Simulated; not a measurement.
## Relativistic treatment of LaSb

```
CELL_PARAMETERS angstrom
0.00000 3.28119 3.28119
3.28119 0.00000 3.28119
3.28119 3.28119 0.00000
ATOMIC_POSITIONS crystal
La 0.00000 0.00000 0.00000
Sb 0.50000 0.50000 0.50000
```

Atom numbers follow the list: La1, Sb2.

The conventional cell has a = 6.562 Å, b = 6.562 Å, c = 6.562 Å, α = 90.00°, β = 90.00°, γ = 90.00°. Around La (atom 1) lie 6 Sb at 3.28 Å. Sb (atom 2) has 6 La at 3.28 Å as nearest neighbours.

Structure from Materials Project entry mp-1065 (possibly hypothetical), not relaxed further.

One fixed cell is solved with r²SCAN by full-potential LAPW under different relativistic treatments. Pressure is positive in compression.

No spin–orbit coupling, which matters for the heavy atoms here.

Settings: a Γ-centred 9×9×9 k mesh, Fermi–Dirac smearing of 0.05 eV, basis error target 0.25 meV/atom, no spin polarisation.

Gaps under 0.4 eV may close at points that the mesh misses.

Q: One of the runs gave P (GPa) = 0.04, gap over the k mesh and a high-symmetry path (eV) = none, lowest level at Γ above −25 eV, from the valence-band top or, without a gap, the Fermi level (eV) = -16.99. Which setting was it?
A. non-relativistic
B. scalar-relativistic

A: B. The full set:
```json
{"setting": "scalar-relativistic", "P (GPa)": "0.04", "gap over the k mesh and a high-symmetry path (eV)": "none", "lowest level at Γ above −25 eV, from the valence-band top or, without a gap, the Fermi level (eV)": "-16.99"}
{"setting": "non-relativistic", "P (GPa)": "1.88", "gap over the k mesh and a high-symmetry path (eV)": "0.21", "lowest level at Γ above −25 eV, from the valence-band top or, without a gap, the Fermi level (eV)": "-15.56"}
```

Of two timed runs behind this (inputs of 2 atoms), the shorter needed 44 s of wall time and the longer 63 s, on one thread of Arm Neoverse V1 (where recorded). Launch command: `dft run input.yaml --threads 1 --pin off --max-ram 2048MiB --backend cpu --events-out ev --progress --plain --runs-dir out`. Some hosts were shared, so the times are rough. The program was a development build.
